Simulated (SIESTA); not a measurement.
ZrO2:

```xyz
3
Lattice="0.0000 2.5451 2.5451 2.5451 0.0000 2.5451 2.5451 2.5451 0.0000" Properties=species:S:1:pos:R:3 pbc="T T T"
Zr    0.0000    0.0000    0.0000
O     3.8176    3.8176    3.8176
O     1.2725    1.2725    1.2725
```

Measurements of this composition are mostly on another form, of space group No. 14.

| Item | Value |
| --- | --- |
| Program | SIESTA 5.4.2 |
| Task | single point |
| Functional | PBE |
| Potentials or basis | PseudoDojo 0.4 standard (PBE files) |
| Basis | DZP (energy shift 0.002 Ry) |
| Grid cutoff | 800 Ry |
| Energy shift | 0.002 Ry |
| k mesh | 9 × 9 × 9 |
| Occupations | fermi-dirac, width 0.05 eV |
| Spin | no spin polarisation |

On this cell: pressure 9.3 GPa; largest force zero by symmetry; band gap on the k mesh 3.15 eV, indirect (least direct gap 3.64 eV).

The same run follows on a disturbed copy (atoms moved at random, drawn with an rms of 0.05 Å):

```
Zr O
1.0
     0.00000    2.54507    2.54507
     2.54507    0.00000    2.54507
     2.54507    2.54507    0.00000
Zr O
1 2
Direct
  0.98815 0.99609 0.01853
  0.75562 0.75533 0.73416
  0.25432 0.26090 0.23340
```

Q: What does the disturbed cell give?

A: The energy moves by +13.0 meV/atom; pressure 10.4 GPa; largest force 0.761 eV/Å; band gap on the k mesh 3.24 eV, indirect (least direct gap 3.72 eV).

Forces in eV/Å, atoms in the order of the input:
```
Zr  -0.404 -0.345  0.545
O    0.406  0.222 -0.230
O   -0.003  0.122 -0.317
```

Stress tensor (GPa, compression positive):
```
10.41 -0.01 -0.48
-0.01 10.43 -1.12
-0.48 -1.12 10.35
```

Caveats: semicore shells carry a single zeta, which can move pressures by several GPa and volumes by a few percent; an odd mesh through Γ misses points on the zone boundary, where band edges often lie; the basis of atomic orbitals isn't converged, which shifts pressures, moduli and gaps.

Run times: of two timed runs behind this (PBE single point; inputs of 3 atoms), the shorter needed 60 s of wall time and the longer 63 s, on one thread of Arm Neoverse V2. Launch command of the longer: `siesta < ZrO2.fdf > ZrO2.out 2>&1`. The hosts were shared with other jobs.
